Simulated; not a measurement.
All numbers below come from an electronic-structure code, DFT PBE, scalar-relativistic, plane waves, PAW. All cells share a 420 eV cutoff and Γ-centred k meshes spaced at most 0.3 Å⁻¹ (0.19 for metals, 2π included).

These are static lattice energies at zero pressure. Larger cells and other orderings weren't all tried, so the list isn't exhaustive. For metals, differences of a few meV/atom aren't resolved. No run is spin-polarised.

22 distinct structures were compared, and only named types are asked about.

Task: Which is lower for Nb, the dhcp or the bcc structure, and by how much?

Result: The bcc structure, by 287 meV/atom. It takes 18.1 Å³/atom against 18.7.

Task: Which is lower for Nb, the alpha-mercury or the dhcp structure, and by how much?

Result: The alpha-mercury structure, by 19 meV/atom. It takes 18.6 Å³/atom against 18.7.

Task: Which is lower for Nb, the omega or the samarium (9R) structure, and by how much?

Result: The omega structure, by 91 meV/atom. It takes 18.5 Å³/atom against 18.7.

Time and hardware: 42 of the runs behind this (PBE cell relaxation) took 2.2 s to 11 min of wall time each (median 60 s), on 1 to 8 threads of various Arm Neoverse and Intel Xeon processors (where recorded). Some hosts were shared, so the times are rough. The program was a development build.
